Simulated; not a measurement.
## SrC2 under changes of volume

One of the cells (19.089 Å³/atom); the others are scaled copies at fixed shape and fractional positions:

```
Sr C
1.0
    -2.05715    2.05715    3.38300
     2.05715   -2.05715    3.38300
     2.05715    2.05715   -3.38300
Sr C
1 2
Direct
  0.00000 0.00000 0.00000
  0.58800 0.58800 0.00000
  0.41200 0.41200 0.00000
```

| Item | Value |
| --- | --- |
| Program | unnamed code |
| Functional | LDA |
| Potentials or basis | built-in PAW |
| Cutoff | 420 eV (not typed: the program's choice for these potentials) |
| k mesh | 9 × 9 × 9 |
| Occupations | fermi-dirac, width 0.05 eV |
| Spin | no spin polarisation |

```tsv
volume (Å³/atom)	energy over the lowest point (meV/atom)	pressure (GPa)	gap on the mesh (eV)	largest force (eV/Å)
17.943	?	?	?	?
18.325	24.75	6.4	1.75	7.733
18.707	12.00	4.3	1.79	6.846
19.089	3.91	2.5	1.82	6.008
19.470	0.03	0.8	1.84	5.216
19.852	0.00	-0.7	1.87	4.467
20.234	3.46	-2.1	1.89	3.758
```

Question: What does the run at 17.943 Å³/atom give?

Answer: Energy over the lowest point 42.60 meV/atom; pressure 8.6 GPa; gap on the mesh 1.72 eV; largest force 8.673 eV/Å.

Worked out: A Birch-Murnaghan fit of order 3 (a polynomial in V^(-2/3)) to the other rows has its minimum at 19.66 Å³/atom with B0 = V·E''(V) = 79 GPa and B' = 3.8 at fixed shape and positions, which overstates the stiffness. It gives 42.61 meV/atom at 17.943 Å³/atom, against the run's 42.60, and -dE/dV = 8.6 GPa, against 8.6. A straight line through the other rows of the gap, of slope 1.39 eV per unit of ln V, extrapolates to 1.73 eV, against the run's 1.72.

Energies are extrapolated to zero smearing.

Caveats: odd divisions of the mesh miss points on the zone boundary, where band edges often lie, so the gap on the mesh can be too wide; the PAW data sets come from PBE, with cores solved anew for the run's functional, which leaves a small shift of forces and pressure; forces of over 1 eV/Å show positions far from the minimum, so gaps and moduli don't describe the material at rest.

A mesh can miss the band edges. Spin-orbit coupling on Sr is left out.

Time and hardware: 7 timed runs behind this (LDA single point; inputs of 3 atoms) took 1.7 to 2.4 s of wall time each (median 2.3 s), on 2 threads of Arm Neoverse V1. Launch command: `dft run input.yaml --threads 2 --pin off --max-ram 5632MiB --backend cpu --events-out ev --progress --plain --runs-dir out`. The hosts were shared, and the program was a development build.
